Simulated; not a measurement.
Hf₂S on a mismatched substrate

Theory: DFT PBEsol, scalar-relativistic, plane waves, PAW. Settings: 420 eV cutoff, 12×12×4 k-mesh, Gaussian smearing of 0.10 eV, no spin polarisation.

The relaxed crystal:

```
Hf S
1.0
     3.34653    0.00000    0.00000
    -1.67327    2.89818    0.00000
     0.00000    0.00000   11.66424
Hf S
4 2
Cartesian
  1.6733 0.9661 10.4817
  0.0000 1.9321 4.6496
  1.6733 0.9661 7.0147
  0.0000 1.9321 1.1825
  0.0000 0.0000 8.7482
  0.0000 0.0000 2.9161
```

The a-b plane is strained alike in both directions, as on a substrate, while c and the atoms relax within the symmetry that the strain leaves. Stress is positive in compression; energies are free energies at the smearing used, per atom. In a metal the modulus and the response of c depend on the k mesh and the smearing, and in simple metals such as Al they can be off by tens of per cent.

Spin–orbit coupling is left out, which can shift energies with elements as heavy as these.

| strain (%) | c (Å) | σ in plane (GPa) | ΔE (meV/atom) |
| --- | --- | --- | --- |
| -4.5 | 12.0549 | 11.85 | 58.44 |
| -3.0 | 11.9282 | 7.38 | 25.01 |
| -1.5 | 11.7965 | 3.49 | 6.10 |
| +0.0 | 11.6642 | 0.00 | 0.00 |
| +1.5 | 11.5461 | -3.39 | 6.02 |
| +3.0 | 11.4401 | -6.57 | 23.82 |
| +4.5 | 11.3393 | -9.42 | 52.51 |

Question: Get the biaxial modulus twice, from the stresses and from the energies of the innermost pair.

Answer: From stress: M = −Δσ/Δε = (3.49 − (-3.39)) / 0.030 = 229 GPa. Two in-plane directions each store σε/2, so the energy density is Mε²: M = (mean ΔE)/(V ε²) = 6.06 meV / (18.855 Å³ × 0.015²) × 0.16022 GPa Å³/meV = 229 GPa. The two agree.

Question: How well does Mε², with M from the stresses, predict the outermost points?

Answer: 54.6 meV predicted against 58.4 computed at -4.5 %; 54.6 meV predicted against 52.5 computed at +4.5 %. Compression costs more than stretching, the usual sign of bonds that stiffen as they shorten.

Question: How does c respond, and up to what thickness can a film with 1 % or 2 % misfit stay coherent on a thick substrate?

Answer: c answers with ε_c = −0.72 ε. In an isotropic solid that ratio is 2ν/(1 − ν), so ν = r/(2 + r) = 0.26. A film of thickness h stores Mε²h per area, 22.9 mJ/m² per nm at 1 %. The Matthews–Blakeslee balance for pure edge misfit dislocations, h = b/(8πf(1 + ν)) × (ln(h/b) + 1), with b taken as the in-plane vector a = 3.35 Å, solved by iteration, gives 3.5 nm at f = 1 % and 1.2 nm at 2 %. This is an isotropic estimate in which the moduli cancel; the real Burgers vector, glide system, anisotropy and slow kinetics can shift it by a factor of a few, mostly upward.

Wall time of the runs with 6 atoms in the input, where recorded: PBEsol single point, 18 s; PBEsol cell relaxation (6 runs), 1.8 to 2.3 min each. They ran on one thread of Intel Xeon Platinum 8375C (Ice Lake). Launch command: `dft run input.yaml --threads 1 --pin off --max-ram 2560MiB --backend cpu --events-out ev --progress --plain --runs-dir out`. This isn't a like-for-like benchmark. The hosts were shared, so the times are rough. The program was a development build.
